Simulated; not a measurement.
**In3Sb: equation of state with PBEsol**

The system is In3Sb.

```
Sb In
1.0
     4.83696    0.00000    0.00000
     0.00000    4.83696    0.00000
     0.00000    0.00000    4.83696
Sb In
1 3
Cartesian
  0.0000 0.0000 0.0000
  0.0000 2.4185 2.4185
  2.4185 0.0000 2.4185
  2.4185 2.4185 0.0000
```

The cell comes from a database or a generator and needn't be the stable form of this composition.

| Item | Value |
| --- | --- |
| Program | unnamed code |
| Task | equation of state |
| Functional | PBEsol |
| Potentials or basis | all-electron LAPW, scalar-relativistic |
| Basis error allowed | 0.001 eV/atom |
| k mesh | 6 × 6 × 6 |
| Occupations | fermi-dirac, width 0.05 eV |
| Spin | no spin polarisation |

```yaml
Equilibrium_volume: "26.46 Å³/atom (rough: see the caveat)"
Bulk_modulus: 45 GPa (rough)
```

Energy against volume, from the lowest point:
```tsv
volume (Å³/atom)	energy (meV/atom)
26.594	0.00
27.160	2.39
27.726	7.71
28.292	15.63
28.857	25.88
29.423	38.18
29.989	52.29
```

All runs of the series together: 84 s on 2 threads of Arm Neoverse V1, on a shared host.

Caveat: the minimum lies near or beyond the end of the volumes run. Spin-orbit coupling is left out, which matters for the levels of Sb.
